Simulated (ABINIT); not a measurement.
The system is In2Pt (Damiaoite).

```
Pt In
1.0
     0.00000    3.18200    3.18200
     3.18200    0.00000    3.18200
     3.18200    3.18200    0.00000
Pt In
1 2
Cartesian
  0.0000 0.0000 0.0000
  4.7730 4.7730 4.7730
  1.5910 1.5910 1.5910
```

Base run:

```yaml
Program: ABINIT 10.8.3 (patched build)
Functional: PBE
Potentials_or_basis: JTH PAW PBE v2.0
Cutoff: 599 eV
k_mesh: 7 × 7 × 7
Occupations: fermi-dirac, width 0.05 eV
Spin: no spin polarisation
```

Its results: band gap on the k mesh none (metal or under the smearing width); pressure 5.4 GPa.

Q: The run is repeated on the same cell with these changes: potentials or basis from JTH PAW PBE v2.0 to SG15 NC PBE v1.2; cutoff from 599 eV to 952 eV; valence electrons from 36 to 44. What comes out?

A: Band gap on the k mesh none (metal or under the smearing width); pressure 6.0 GPa.

Timing: of two timed runs behind this (PBE single point; inputs of 3 atoms), the shorter took 61 s of wall time and the longer 99 s, on one thread of Arm Neoverse V1. Launch command: `abinit run.abi > log 2>&1`. The hosts were shared, so the times are rough.
